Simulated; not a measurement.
Computed with DFT PBE, scalar-relativistic, plane waves, PAW. Settings: cutoff 420 eV, Γ-centred meshes spaced at most about 0.3 Å⁻¹, and about 0.25 Å⁻¹ or finer for metals (2π included), Gaussian smearing. No spin polarisation in the final relaxations.

Temperature and zero-point effects are left out. Lower structures may exist.

Question: Which of these relaxed structures of B₂W is the lowest in energy?
1.

Space group P6_3/mmc (No. 194). a = 3.018 Å, b = 3.018 Å, c = 14.053 Å, α = 90.00°, β = 90.00°, γ = 120.00°
```tsv
atom	site	symmetry	x	y	z
B	4f	3m.	0.3333	0.6667	0.9770
B	2d	-6m2	0.3333	0.6667	0.7500
B	2b	-6m2	0.0000	0.0000	0.2500
W	4f	3m.	0.3333	0.6667	0.1351
```

2.

Space group P4/mmm (No. 123). a = 3.087 Å, b = 3.087 Å, c = 3.253 Å, α = 90.00°, β = 90.00°, γ = 90.00°
| atom | site | symmetry | x | y | z |
| --- | --- | --- | --- | --- | --- |
| B | 2f | mmm. | 0.0000 | 0.5000 | 0.0000 |
| W | 1b | 4/mmm | 0.0000 | 0.0000 | 0.5000 |

3.

Space group P6/mmm (No. 191). a = 3.021 Å, b = 3.021 Å, c = 3.363 Å, α = 90.00°, β = 90.00°, γ = 120.00°
```
atom  site  symmetry       x       y       z
   B    2d      -6m2  0.3333  0.6667  0.5000
   W    1a     6/mmm  0.0000  0.0000  0.0000
```

Answer: 1. It has space group P6_3/mmc (No. 194); the next, 3, with the AlB2 type, space group P6/mmm (No. 191), lies 257 meV/atom higher. Counting B atoms around W (those within 1.25 times the shortest such distance or 1.15 times the sum of covalent radii), the lowest has W 10 and the next has W 12. The lowest and the next both hold B–B nets.

Spin–orbit coupling, which can matter for W, is left out. The P6_3/mmc cell at 9.2 Å³/atom was relaxed from a cell as deposited in COD. The P6/mmm cell at 8.9 Å³/atom was relaxed from a cell as deposited in COD. With atoms moved at random, P6_3/mmc and P6/mmm came back. Other cells relaxed within their symmetry can be saddle points. Some structure types and database cells were kept out of the candidates from the start, so a known form may be missing.

Cost: 3 of the runs behind this (PBE cell relaxation; inputs of 3 to 12 atoms) took 38 s to 2 min of wall time each, on one thread of Intel Xeon Platinum 8259CL (Skylake/Cascade Lake). Launch command: `dft run input.yaml --threads 1 --pin off --max-ram 2560MiB --backend cpu --events-out ev --progress --plain --runs-dir out`. The hosts were shared with other jobs. The program was a development build.
